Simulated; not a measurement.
# GaP: stress in a strained cell

GaP is deformed so: equal xy, yz and zx engineering shear strains of +2 %. What stress and forces result, by LAPW, PAW and all-electron datasets made for the crystal?

Method: DFT LDA, scalar-relativistic.

## 1. The system as given

The structure is cubic, space group F-43m (No. 216). Conventional cell: a = 5.450 Å, b = 5.450 Å, c = 5.450 Å, α = 90.00°, β = 90.00°, γ = 90.00°. Ga (site symmetry -43m) is surrounded by 4 P at 2.36 Å. P (site symmetry -43m) is surrounded by 4 Ga at 2.36 Å.

Structure file:

```cif
data_structure
_symmetry_space_group_name_H-M 'F-43m'
_symmetry_Int_Tables_number 216
_cell_length_a 5.4505
_cell_length_b 5.4505
_cell_length_c 5.4505
_cell_angle_alpha 90.000
_cell_angle_beta 90.000
_cell_angle_gamma 90.000
_cell_volume 161.92
loop_
_atom_site_label
_atom_site_type_symbol
_atom_site_symmetry_multiplicity
_atom_site_Wyckoff_symbol
_atom_site_fract_x
_atom_site_fract_y
_atom_site_fract_z
_atom_site_occupancy
Ga1 Ga 4 a 0.00000 0.00000 0.00000 1
P1 P 4 c 0.25000 0.25000 0.25000 1
```

The file gives the conventional cell by its symmetry; the runs use the cell typed in the input.

Atoms are numbered in the order of the input: Ga1, P2.

## 2. The deformed structure

Space group F-43m before, R3m after.

## 3. LAPW, all electrons

Contents of input.yaml:

```yaml
crystal:
  lattice:
    - [0.054505, 2.7525025, 2.7525025]
    - [2.7525025, 0.054505, 2.7525025]
    - [2.7525025, 2.7525025, 0.054505]
  atoms:
    - { symbol: Ga, position: [0.0, 0.0, 0.0] }
    - { symbol: P, position: [0.75, 0.75, 0.75] }
kpoints:
  mp_grid: { grid: [10, 10, 10] }
  band_path:
    path:
      - [0.0, 0.0, 0.0]
      - [-0.5, -0.5, -0.5]
      - [-0.5, -0.2451701269, -0.7548298731]
      - [-0.2451701269, 0.2451701269, -0.5]
      - [0.0, 0.0, -0.5]
      - [0.0, 0.0, 0.0]
      - [0.0, 0.3725850634, -0.3725850634]
      - [-0.3725850634, 0.0, -0.6274149366]
      - [-0.5, 0.0, -0.5]
    npoints: 5
scf:
  occupations: { method: fermi_dirac, width: 0.05 }
hamiltonian:
  xc: lda
  pseudopotentials: { kind: all_electron, lapw: { basis_error: 0.0005 } }
output:
  forces: true
  stress: true
  eigenvalues: true
```

Command:

```bash
> dft run input.yaml --threads 1 --pin off --max-ram 3072MiB --backend cpu --events-out ev --progress --plain --runs-dir out
```

Output (excerpt; [...] marks lines left out):

```text
LAPW: plane waves up to 9.008 Å⁻¹, error target 5.0e-4 eV per atom; small_component_spin mean_spin; P in spheres of 1.059 Å, 13 of its electrons in bands, Dirac shells []; Ga in spheres of 1.285 Å, 21 of its electrons in bands, Dirac shells []
[...]
Pseudopotentials: kind: all_electron
Pseudopotential: Ga, LAPW, valence charge 21, Koelling and Harmon's equation, gaussian nucleus
Pseudopotential: P, LAPW, valence charge 13, Koelling and Harmon's equation, gaussian nucleus
Functional definition: SPW92
[...]
Crystal: 2 atoms, lattice volume = 40.469 Å³
Basis set: ecut = 309.1506277826443 eV, 531 PW (Γ), exchange–correlation at level 2
Bands: 21, of which v1, the nominal top of the filled ones, is band 17 counted from 1 (16 counted from 0)
Symmetry: 6 space group operations
Space group: R3m (ITA 160), of the structure as read, at distance tolerance 3.4e-5 Å
k-points: 116 of 1000 (time reversal used)
[...]
SCF iter   1: F=—  HF=-62104.367697 eV  |F-HF|=—  |Δ(HF+E_count)|=         —  Δρ=3.82e-2  dr2=7.87e-1  ethr=2.31e-3  ⟨swp⟩=2.0  Hψ=16658  notcnv=0
[...]
the basis was enlarged: its passes take 147.2 KiB over the memory plan, 1 of 1 planned eigensolver slots
[...]
SCF iter   7: F=-62104.057050 eV  HF=-62104.057050 eV  |F-HF|=2.28e-9  |Δ(HF+E_count)|=   3.14e-8  Δρ=7.01e-6  dr2=1.57e-8  ethr=2.73e-9  ⟨swp⟩=3.0  Hψ=6823  notcnv=0
[...]
NSCF: frozen V_eff on 41 k-points
SCF converged after 7 iterations
Free energy (F): -62104.057050 eV
[...]
E sigma→0 (E₀):  -62104.057050 eV
Entropy (-TS):   -0.000000 eV (-0.000 meV/atom)
Fermi energy:    8.986917 eV
[...]
--- Forces (eV/Å), atoms counted from 1 ---
  atom   1  Ga    -0.11806599    -0.11806599    -0.11806599
  atom   2  P      0.11804779     0.11804779     0.11804779
[...]
--- Stress (GPa, compression-positive) ---
       -2.585373      -1.659491      -1.659491
       -1.659491      -2.585373      -1.659491
       -1.659491      -1.659491      -2.585373
  P = ⅓ Tr σ = -2.5854 GPa (-25.854 kbar)
--- Band table (eV; the first three rows and the last of 116) ---
  k-point 0: bands = ["-158.5431", "-134.2203", "-109.8895", "-109.8846", "-109.8846", "-85.4463", "-85.4406", "-85.4406", "-6.3749", "-6.3749", "-6.3682", "-6.2735", "-6.2735", "-4.2302", "8.2214", "8.3286", "8.3286", "9.8605", "11.8568", "12.2267", "12.2267"]
[...]
```

Run time: 35 s. Hardware: 1 thread of Intel Xeon Platinum 8375C at 2.90GHz (Ice Lake), shared host; peak memory 0.46 GiB.

In short: pressure -2.59 GPa; gap 1.38 eV, indirect from Γ to L; largest force 0.204 eV/Å.

## 4. PAW with frozen cores

Contents of input.yaml:

```yaml
crystal:
  lattice:
    - [0.054505, 2.7525025, 2.7525025]
    - [2.7525025, 0.054505, 2.7525025]
    - [2.7525025, 2.7525025, 0.054505]
  atoms:
    - { symbol: Ga, position: [0.0, 0.0, 0.0] }
    - { symbol: P, position: [0.75, 0.75, 0.75] }
kpoints:
  mp_grid: { grid: [10, 10, 10] }
scf:
  occupations: { method: fermi_dirac, width: 0.05 }
hamiltonian:
  xc: lda
  pseudopotentials: { kind: paw }
output:
  forces: true
  stress: true
  eigenvalues: true
  efg: { contact_densities: true }
```

Command:

```bash
> dft run input.yaml --threads 1 --pin off --max-ram 3072MiB --backend cpu --events-out ev --progress --plain --runs-dir out
```

Output (excerpt; [...] marks lines left out):

```text
[...]
Pseudopotentials: kind: paw
Pseudopotential: Ga, paw, valence charge 13, recommended cutoff 420 eV (normal)
Pseudopotential: P, paw, valence charge 5, recommended cutoff 420 eV (normal)
[... 1 set-up line as earlier in the session ...]
[...]
Crystal: 2 atoms, lattice volume = 40.469 Å³
Basis set: ecut = 420 eV, 779 PW (Γ)
Bands: 13, of which v1, the nominal top of the filled ones, is band 9 counted from 1 (8 counted from 0)
[... 2 set-up lines as earlier in the session ...]
k-points: 116 of 1000 (time reversal used)
[...]
SCF iter   1: F=—  HF=-4433.750189 eV  |F-HF|=—  |Δ(HF+E_count)|=         —  Δρ=6.41e-3  dr2=1.71e-2  ethr=1.77e-3  ⟨swp⟩=6.3  Hψ=10039  notcnv=0
[...]
SCF iter   6: F=-4433.743881 eV  HF=-4433.743881 eV  |F-HF|=5.46e-9  |Δ(HF+E_count)|=   1.32e-8  Δρ=4.45e-6  dr2=6.86e-9  ethr=5.56e-10  ⟨swp⟩=6.9  Hψ=7741  notcnv=0
[...]
Fermi energy:    7.535365 eV
[...]
--- Forces (eV/Å), atoms counted from 1 ---
  atom   1  Ga    -0.11805006    -0.11805006    -0.11805006
  atom   2  P      0.11805003     0.11805003     0.11805003
[...]
--- Stress (GPa, compression-positive) ---
       -2.603915      -1.661416      -1.661416
       -1.661416      -2.603915      -1.661416
       -1.661416      -1.661416      -2.603915
  P = ⅓ Tr σ = -2.6039 GPa (-26.039 kbar)
--- PAW observables at the nuclei: V_zz in 10²¹ V/m², potentials from the cell's mean, atoms counted from 1 ---
  atom   1  Ga V_zz =    +1.785906   η = 0.0000   by run symmetry: allowed
            electrostatic potential = -4130.174197 V   contact ρ = 186466.650069 e/Å³
  atom   2  P  V_zz =    +0.742575   η = 0.0000   by run symmetry: allowed
            electrostatic potential = -1494.682627 V   contact ρ = 15879.754376 e/Å³
--- Band table (eV; the first three rows and the last of 116) ---
  k-point 0: bands = ["-7.8427", "-7.8427", "-7.8363", "-7.7416", "-7.7416", "-5.6801", "6.7693", "6.8770", "6.8770", "8.4119", "10.4047", "10.7743", "10.7743"]
[...]
```

Wall time 8.8 s (1 thread of Intel Xeon Platinum 8375C at 2.90GHz (Ice Lake), shared host); peak memory 0.44 GiB.

This run gives: pressure -2.60 GPa; gap on the k mesh 1.38 eV; largest force 0.204 eV/Å; Vzz Ga1 1.79 (η = 0.00), P2 0.74 (η = 0.00) (10²¹ V/m²).

## 5. All-electron PAW on datasets made for the crystal

input.yaml: that of step 4 with these lines changed.

```diff
@@ -14,3 +14,3 @@
   xc: lda
-  pseudopotentials: { kind: paw }
+  pseudopotentials: { kind: all_electron, datasets: crystal }
 output:
```

Command:

```bash
> dft run input.yaml --threads 1 --pin off --max-ram 3072MiB --backend cpu --events-out ev --progress --plain --runs-dir out
```

Output (excerpt; [...] marks lines left out):

```text
[...]
[... 1 set-up line as earlier in the session ...]
Pseudopotential: Ga, paw, valence charge 13, recommended cutoff 240 eV (normal), Koelling and Harmon's equation, gaussian nucleus
Pseudopotential: P, paw, valence charge 5, recommended cutoff 240 eV (normal), Koelling and Harmon's equation, gaussian nucleus
[... 1 set-up line as earlier in the session ...]
[...]
Crystal: 2 atoms, lattice volume = 40.469 Å³
Basis set: ecut = 240 eV, 333 PW (Γ)
Bands: 13, of which v1, the nominal top of the filled ones, is band 9 counted from 1 (8 counted from 0)
[... 2 set-up lines as earlier in the session ...]
k-points: 116 of 1000 (time reversal used)
[...]
SCF iter   1: F=—  HF=-62104.336432 eV  |F-HF|=—  |Δ(HF+E_count)|=         —  Δρ=4.12e-2  dr2=8.55e-1  ethr=4.42e-3  ⟨swp⟩=3.2  Hψ=8161  notcnv=0
[...]
--- Forces (eV/Å), atoms counted from 1 ---
  atom   1  Ga    -0.11814215    -0.11814215    -0.11814215
  atom   2  P      0.11813467     0.11813467     0.11813467
[...]
--- Stress (GPa, compression-positive) ---
       -2.586097      -1.659758      -1.659758
       -1.659758      -2.586097      -1.659758
       -1.659758      -1.659758      -2.586097
  P = ⅓ Tr σ = -2.5861 GPa (-25.861 kbar)
--- PAW observables at the nuclei: V_zz in 10²¹ V/m², potentials from the cell's mean, atoms counted from 1 ---
  atom   1  Ga V_zz =    +1.785647   η = 0.0000   by run symmetry: allowed
            electrostatic potential = -4126.728425 V   contact ρ = 186533.168461 e/Å³
  atom   2  P  V_zz =    +0.737241   η = 0.0000   by run symmetry: allowed
            electrostatic potential = -1491.397451 V   contact ρ = 15892.470499 e/Å³
--- Band table (eV; the first three rows and the last of 116) ---
  k-point 0: bands = ["-6.3750", "-6.3750", "-6.3683", "-6.2736", "-6.2736", "-4.2302", "8.2214", "8.3286", "8.3286", "9.8606", "11.8568"]
[...]
```

It took 14 s on 1 thread of Intel Xeon Platinum 8375C at 2.90GHz (Ice Lake), shared host; peak memory 0.54 GiB.

In short: pressure -2.59 GPa; gap on the k mesh 1.38 eV; largest force 0.205 eV/Å; Vzz Ga1 1.79 (η = 0.00), P2 0.74 (η = 0.00) (10²¹ V/m²).

## 6. Side by side

Stress (GPa, compression positive):

```tsv
method	xx	yy	zz	yz	xz	xy
LAPW	-2.59	-2.59	-2.59	-1.66	-1.66	-1.66
PAW	-2.60	-2.60	-2.60	-1.66	-1.66	-1.66
crystal datasets	-2.59	-2.59	-2.59	-1.66	-1.66	-1.66
```

Forces (eV/Å):

```tsv
atom	LAPW x	LAPW y	LAPW z	PAW x	PAW y	PAW z	crystal datasets x	crystal datasets y	crystal datasets z
Ga1	-0.118	-0.118	-0.118	-0.118	-0.118	-0.118	-0.118	-0.118	-0.118
P2	0.118	0.118	0.118	0.118	0.118	0.118	0.118	0.118	0.118
```

```
          method  pressure (GPa)  gap on the k mesh (eV)  largest force (eV/Å)  Vzz Ga1 (10²¹ V/m²)  Vzz P2 (10²¹ V/m²)  SCF cycles, all passes
            LAPW           -2.59                    1.38                 0.204                    –                   –                       7
             PAW           -2.60                    1.38                 0.204                 1.79                0.74                       6
crystal datasets           -2.59                    1.38                 0.205                 1.79                0.74                       8
```

## 7. Summary of results

| quantity | value |
| --- | --- |
| pressure | LAPW -2.59, PAW -2.60, crystal datasets -2.59 GPa |
| largest shear or deviatoric stress (LAPW) | 1.66 GPa |

**Reading.** The largest part of the stress beyond the pressure is 1.66 GPa in size; the atoms are carried along and not relaxed. No run of the undeformed cell stands beside it, so the pressure holds what the given cell had before the change. PAW: stress within 0.02 GPa of LAPW, forces within 1 meV/Å. Crystal datasets: stress within 0.01 GPa of LAPW, forces within 1 meV/Å.
